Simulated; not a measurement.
Relaxing MnNiO3

Computed with an electronic-structure code, DFT PBE, scalar-relativistic, plane waves, PAW. Cutoff 420 eV, Γ-centred k mesh, Gaussian smearing, collinear spin, first started from parallel moments.

A relaxed cell is given with its space group left out.

```xyz
10
Lattice="2.4543 1.4170 4.5285 -2.4543 1.4170 4.5285 0.0000 -2.8340 4.5285" Properties=species:S:1:pos:R:3 pbc="T T T"
Mn    0.0000    0.0000    2.0961
Mn    0.0000    0.0000   11.4895
Ni    0.0000    0.0000    4.8183
Ni    0.0000    0.0000    8.7674
O    -1.7584    0.0810    7.8632
O     0.8090   -1.5633    7.8632
O     0.9494    1.4823    7.8632
O     1.7584   -0.0810    5.7225
O    -0.9494   -1.4823    5.7225
O    -0.8090    1.5633    5.7225
```

Energies over the elements count from the elements' standard structures at the same level (O₂ as a molecule), with no empirical corrections.

Problem. What space group does it have?

Solution. R-3 (No. 148). Conventional cell: a = 4.909 Å, c = 13.586 Å. Around Mn lie 6 O at 1.88–1.95 Å; around Ni lie 3 O at 1.98 Å and 3 O at 2.11 Å; O is coordinated by 2 Mn at 1.88–1.95 Å, 1 Ni at 1.98 Å and 1 Ni at 2.11 Å.

Problem. What is its formation energy per atom?

Solution. -1.345 eV/atom.

Problem. Is it a metal?

Solution. No, the gap on the 12×12×12 mesh is 0.86 eV.

Problem. What net moment does it keep?

Solution. 0.20 μB per atom, with site moments up to 2.25 μB.

The final run used a 12×12×12 mesh on its 10-atom cell and 0.02 eV smearing.

Cost: 3 runs of about 59 core-minutes in all, on Arm Neoverse V2 (shared hosts).